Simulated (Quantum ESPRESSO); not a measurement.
Set up this calculation in Quantum ESPRESSO 7.5, as the native input.

```
Task                        : band structure
Functional                  : LDA
Potentials or basis         : GBRV 1.5 LDA
Cutoff                      : 612 eV
Density cutoff              : 4898 eV
k mesh                      : 7 × 7 × 6
Occupations                 : fermi-dirac, width 0.05 eV
Spin                        : no spin polarisation
Form of the LDA correlation : PZ81
Mixing beta                 : 0.5
Most SCF iterations         : 120
SCF threshold               : 8e-10 Ry
```

Crystal: PbO (Litharge).

```xyz
4
Lattice="3.9900 0.0000 0.0000 0.0000 3.9900 0.0000 0.0000 0.0000 5.0100" Properties=species:S:1:pos:R:3 pbc="T T T"
Pb    1.9950    0.0000    3.8076
Pb    0.0000    1.9950    1.2024
O     1.9950    1.9950    0.0000
O     0.0000    0.0000    0.0000
```

One way to write it, as run:

pw.in

```
&CONTROL
  calculation = 'scf'
  prefix = 'pwscf'
  outdir = './tmp'
  pseudo_dir = './pseudo'
  tprnfor = .true.
  tstress = .true.
  disk_io = 'low'
/
&SYSTEM
  ibrav = 0
  celldm(1) = 8
  nat = 4
  ntyp = 2
  ecutwfc = 45
  ecutrho = 360
  nbnd = 28
  occupations = 'smearing'
  smearing = 'fd'
  degauss = 0.00367493
/
&ELECTRONS
  conv_thr = 8d-10
  electron_maxstep = 120
  mixing_beta = 0.5
/
ATOMIC_SPECIES
Pb   207.2000 pb_lda_v1.uspp.F.UPF
O     15.9990 o_lda_v1.2.uspp.F.UPF
CELL_PARAMETERS alat
  0.9425009046571   0.0000000000000   0.0000000000000
  0.0000000000000   0.9425009046571   0.0000000000000
  0.0000000000000   0.0000000000000   1.1834409855469
ATOMIC_POSITIONS crystal
Pb     0.5000000000    0.0000000000    0.7600000000
Pb     0.0000000000    0.5000000000    0.2400000000
O      0.5000000000    0.5000000000    0.0000000000
O      0.0000000000    0.0000000000    0.0000000000
K_POINTS automatic
7 7 6 0 0 0
```

bands_first_try.in

```
&CONTROL
  calculation = 'bands'
  prefix = 'pwscf'
  outdir = './tmp'
  pseudo_dir = './pseudo'
  disk_io = 'low'
  verbosity = 'high'
/
&SYSTEM
  ibrav = 0
  celldm(1) = 8
  nat = 4
  ntyp = 2
  ecutwfc = 45
  ecutrho = 360
  nbnd = 28
  occupations = 'smearing'
  smearing = 'fd'
  degauss = 0.00367493
/
&ELECTRONS
  conv_thr = 1d-08
  electron_maxstep = 120
  mixing_beta = 0.5
  diago_full_acc = .true.
  startingwfc = 'random'
/
ATOMIC_SPECIES
Pb   207.2000 pb_lda_v1.uspp.F.UPF
O     15.9990 o_lda_v1.2.uspp.F.UPF
CELL_PARAMETERS alat
  0.9425009046571   0.0000000000000   0.0000000000000
  0.0000000000000   0.9425009046571   0.0000000000000
  0.0000000000000   0.0000000000000   1.1834409855469
ATOMIC_POSITIONS crystal
Pb     0.5000000000    0.0000000000    0.7600000000
Pb     0.0000000000    0.5000000000    0.2400000000
O      0.5000000000    0.5000000000    0.0000000000
O      0.0000000000    0.0000000000    0.0000000000
K_POINTS crystal
60
 0.0000000000  0.0000000000  0.0000000000 1
 0.0000000000  0.0833333333  0.0000000000 1
 0.0000000000  0.1666666667  0.0000000000 1
 0.0000000000  0.2500000000  0.0000000000 1
 0.0000000000  0.3333333333  0.0000000000 1
 0.0000000000  0.4166666667  0.0000000000 1
 0.0000000000  0.5000000000  0.0000000000 1
 0.0833333333  0.5000000000  0.0000000000 1
 0.1666666667  0.5000000000  0.0000000000 1
 0.2500000000  0.5000000000  0.0000000000 1
 0.3333333333  0.5000000000  0.0000000000 1
 0.4166666667  0.5000000000  0.0000000000 1
 0.5000000000  0.5000000000  0.0000000000 1
 0.4375000000  0.4375000000  0.0000000000 1
 0.3750000000  0.3750000000  0.0000000000 1
 0.3125000000  0.3125000000  0.0000000000 1
 0.2500000000  0.2500000000  0.0000000000 1
 0.1875000000  0.1875000000  0.0000000000 1
 0.1250000000  0.1250000000  0.0000000000 1
 0.0625000000  0.0625000000  0.0000000000 1
 0.0000000000  0.0000000000  0.0000000000 1
 0.0000000000  0.0000000000  0.1250000000 1
 0.0000000000  0.0000000000  0.2500000000 1
 0.0000000000  0.0000000000  0.3750000000 1
 0.0000000000  0.0000000000  0.5000000000 1
 0.0000000000  0.0833333333  0.5000000000 1
 0.0000000000  0.1666666667  0.5000000000 1
 0.0000000000  0.2500000000  0.5000000000 1
 0.0000000000  0.3333333333  0.5000000000 1
 0.0000000000  0.4166666667  0.5000000000 1
 0.0000000000  0.5000000000  0.5000000000 1
 0.0833333333  0.5000000000  0.5000000000 1
 0.1666666667  0.5000000000  0.5000000000 1
 0.2500000000  0.5000000000  0.5000000000 1
 0.3333333333  0.5000000000  0.5000000000 1
 0.4166666667  0.5000000000  0.5000000000 1
 0.5000000000  0.5000000000  0.5000000000 1
 0.4500000000  0.4500000000  0.5000000000 1
 0.4000000000  0.4000000000  0.5000000000 1
 0.3500000000  0.3500000000  0.5000000000 1
 0.3000000000  0.3000000000  0.5000000000 1
 0.2500000000  0.2500000000  0.5000000000 1
 0.2000000000  0.2000000000  0.5000000000 1
 0.1500000000  0.1500000000  0.5000000000 1
 0.1000000000  0.1000000000  0.5000000000 1
 0.0500000000  0.0500000000  0.5000000000 1
 0.0000000000  0.0000000000  0.5000000000 1
 0.0000000000  0.5000000000  0.0000000000 1
 0.0000000000  0.5000000000  0.0833333333 1
 0.0000000000  0.5000000000  0.1666666667 1
 0.0000000000  0.5000000000  0.2500000000 1
 0.0000000000  0.5000000000  0.3333333333 1
 0.0000000000  0.5000000000  0.4166666667 1
 0.0000000000  0.5000000000  0.5000000000 1
 0.5000000000  0.5000000000  0.0000000000 1
 0.5000000000  0.5000000000  0.1000000000 1
 0.5000000000  0.5000000000  0.2000000000 1
 0.5000000000  0.5000000000  0.3000000000 1
 0.5000000000  0.5000000000  0.4000000000 1
 0.5000000000  0.5000000000  0.5000000000 1
```

bands.in

```
&CONTROL
  calculation = 'bands'
  prefix = 'pwscf'
  outdir = './tmp'
  pseudo_dir = './pseudo'
  disk_io = 'low'
  verbosity = 'high'
/
&SYSTEM
  ibrav = 0
  celldm(1) = 8
  nat = 4
  ntyp = 2
  ecutwfc = 45
  ecutrho = 360
  nbnd = 28
  occupations = 'smearing'
  smearing = 'fd'
  degauss = 0.00367493
/
&ELECTRONS
  conv_thr = 1d-08
  electron_maxstep = 120
  mixing_beta = 0.5
  diago_full_acc = .true.
/
ATOMIC_SPECIES
Pb   207.2000 pb_lda_v1.uspp.F.UPF
O     15.9990 o_lda_v1.2.uspp.F.UPF
CELL_PARAMETERS alat
  0.9425009046571   0.0000000000000   0.0000000000000
  0.0000000000000   0.9425009046571   0.0000000000000
  0.0000000000000   0.0000000000000   1.1834409855469
ATOMIC_POSITIONS crystal
Pb     0.5000000000    0.0000000000    0.7600000000
Pb     0.0000000000    0.5000000000    0.2400000000
O      0.5000000000    0.5000000000    0.0000000000
O      0.0000000000    0.0000000000    0.0000000000
K_POINTS crystal
60
 0.0000000000  0.0000000000  0.0000000000 1
 0.0000000000  0.0833333333  0.0000000000 1
 0.0000000000  0.1666666667  0.0000000000 1
 0.0000000000  0.2500000000  0.0000000000 1
 0.0000000000  0.3333333333  0.0000000000 1
 0.0000000000  0.4166666667  0.0000000000 1
 0.0000000000  0.5000000000  0.0000000000 1
 0.0833333333  0.5000000000  0.0000000000 1
 0.1666666667  0.5000000000  0.0000000000 1
 0.2500000000  0.5000000000  0.0000000000 1
 0.3333333333  0.5000000000  0.0000000000 1
 0.4166666667  0.5000000000  0.0000000000 1
 0.5000000000  0.5000000000  0.0000000000 1
 0.4375000000  0.4375000000  0.0000000000 1
 0.3750000000  0.3750000000  0.0000000000 1
 0.3125000000  0.3125000000  0.0000000000 1
 0.2500000000  0.2500000000  0.0000000000 1
 0.1875000000  0.1875000000  0.0000000000 1
 0.1250000000  0.1250000000  0.0000000000 1
 0.0625000000  0.0625000000  0.0000000000 1
 0.0000000000  0.0000000000  0.0000000000 1
 0.0000000000  0.0000000000  0.1250000000 1
 0.0000000000  0.0000000000  0.2500000000 1
 0.0000000000  0.0000000000  0.3750000000 1
 0.0000000000  0.0000000000  0.5000000000 1
 0.0000000000  0.0833333333  0.5000000000 1
 0.0000000000  0.1666666667  0.5000000000 1
 0.0000000000  0.2500000000  0.5000000000 1
 0.0000000000  0.3333333333  0.5000000000 1
 0.0000000000  0.4166666667  0.5000000000 1
 0.0000000000  0.5000000000  0.5000000000 1
 0.0833333333  0.5000000000  0.5000000000 1
 0.1666666667  0.5000000000  0.5000000000 1
 0.2500000000  0.5000000000  0.5000000000 1
 0.3333333333  0.5000000000  0.5000000000 1
 0.4166666667  0.5000000000  0.5000000000 1
 0.5000000000  0.5000000000  0.5000000000 1
 0.4500000000  0.4500000000  0.5000000000 1
 0.4000000000  0.4000000000  0.5000000000 1
 0.3500000000  0.3500000000  0.5000000000 1
 0.3000000000  0.3000000000  0.5000000000 1
 0.2500000000  0.2500000000  0.5000000000 1
 0.2000000000  0.2000000000  0.5000000000 1
 0.1500000000  0.1500000000  0.5000000000 1
 0.1000000000  0.1000000000  0.5000000000 1
 0.0500000000  0.0500000000  0.5000000000 1
 0.0000000000  0.0000000000  0.5000000000 1
 0.0000000000  0.5000000000  0.0000000000 1
 0.0000000000  0.5000000000  0.0833333333 1
 0.0000000000  0.5000000000  0.1666666667 1
 0.0000000000  0.5000000000  0.2500000000 1
 0.0000000000  0.5000000000  0.3333333333 1
 0.0000000000  0.5000000000  0.4166666667 1
 0.0000000000  0.5000000000  0.5000000000 1
 0.5000000000  0.5000000000  0.0000000000 1
 0.5000000000  0.5000000000  0.1000000000 1
 0.5000000000  0.5000000000  0.2000000000 1
 0.5000000000  0.5000000000  0.3000000000 1
 0.5000000000  0.5000000000  0.4000000000 1
 0.5000000000  0.5000000000  0.5000000000 1
```

Potentials or basis: GBRV 1.5 LDA.

The run is started by

```bash
$ OMP_NUM_THREADS=1 mpirun -n 2 pw.x -nk 2 -in pw.in > pw.out
$ OMP_NUM_THREADS=1 mpirun -n 2 pw.x -nk 2 -in bands_first_try.in > bands_first_try.out
$ OMP_NUM_THREADS=1 mpirun -n 2 pw.x -nk 2 -in bands.in > bands.out
```

It gave:

```json
{
  "Pressure": "-3.9 GPa",
  "Largest force": "0.623 eV/Å",
  "Band gap on the k mesh": "1.40 eV, indirect (least direct gap 2.29 eV)",
  "Band gap along the path": "1.12 eV, indirect (least direct gap 2.05 eV)"
}
```

Caveat: some levels on the path didn't converge; spin-orbit coupling is left out, which as a rule narrows the gap of such compounds by several tenths of an eV; the mesh misses the band edges, which the band path finds closer together.

It took 120 s on 2 MPI ranks on AMD EPYC 7R43 64-Core Processor (Zen 3), on a shared host, peak memory 0.4 GiB a rank.
